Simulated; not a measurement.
## Lattice vibrations of SrAs$_{2}$Pd$_{2}$ at Γ

Method: DFT PBEsol, scalar-relativistic, plane waves, PAW. Cutoff 420 eV, 12×12×12 k-points (Γ-centred), Fermi-Dirac smearing of 0.15 eV. No spin polarisation. Phonons by linear response, acoustic sum rule imposed.

Equilibrium structure at this level:
```
CELL_PARAMETERS angstrom
-2.17655 2.17655 5.11978
2.17655 -2.17655 5.11978
2.17655 2.17655 -5.11978
ATOMIC_POSITIONS crystal
Sr 0.00000 0.00000 0.00000
As 0.62426 0.62426 0.00000
As 0.37574 0.37574 0.00000
Pd 0.75000 0.25000 0.50000
Pd 0.25000 0.75000 0.50000
```

In a metal, frequencies and elastic constants depend on the k mesh and the smearing, soft modes and shear constants most.

(1) Is this structure stable against zone-centre distortions?

(2) List the optical modes at Γ (i marks imaginary ones).

## Answers

(1) Yes, at Γ: no optical mode is imaginary. Strains and other wave vectors aren't tested by this run.

(2)
| frequency (THz) | degeneracy |
| --- | --- |
| 0.98 | 2 |
| 2.65 | 1 |
| 3.41 | 2 |
| 3.81 | 1 |
| 4.66 | 1 |
| 5.35 | 2 |
| 5.72 | 2 |
| 6.21 | 1 |

Cost: 1 run of about 16 core-minutes, on Intel Xeon Platinum 8375C (Ice Lake) (shared hosts).